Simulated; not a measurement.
## TaCo: the effect of starting spin order

The system is TaCo.

```xyz
2
Lattice="3.0684 0.0000 0.0000 0.0000 3.0684 0.0000 0.0000 0.0000 3.0684" Properties=species:S:1:pos:R:3 pbc="T T T"
Ta    0.0000    0.0000    0.0000
Co    1.5342    1.5342    1.5342
```

The cell comes from a database or a generator and needn't be the stable form of this composition.

Alike in all runs:

| Property | Result |
| --- | --- |
| Program | unnamed code |
| Task | single point |
| Functional | PBE |
| Potentials or basis | built-in PAW |
| Cutoff | 420 eV (not typed: the program's choice for these potentials) |
| k mesh | 9 × 9 × 9 |
| Occupations | fermi-dirac, width 0.05 eV |

```tsv
starting spin order	spin	starting moments	energy over the lowest run (meV/atom)	final net moment (μB)	final largest site moment (μB)
spin off	no spin polarisation	-	?	?	?
fm	collinear spin, ferromagnetic start	[0.0, 2.0] μB	0.0	1.76	1.46
random	collinear spin, random start	[0.0, 0.97] μB	0.0	1.76	1.46
ferromagnetic start, larger moments	collinear spin, ferromagnetic start	[0.0, 3.5] μB	0.0	1.76	1.46
```

**Question.** What does the run with starting spin order spin off give?

**Answer.** Energy over the lowest run 48.8 meV/atom; final net moment 0.00 μB; final largest site moment 0.00 μB.

Time and hardware: 4 timed runs behind this (PBE single point; inputs of 2 atoms) took 1.3 to 3.1 s of wall time each, on 2 threads of Arm Neoverse V2 or Intel Xeon Platinum 8259CL (Skylake/Cascade Lake). Launch command: `dft run input.yaml --threads 2 --pin off --max-ram 5632MiB --backend cpu --events-out ev --progress --plain --runs-dir out`. The hosts were shared with other jobs. The program was a development build.
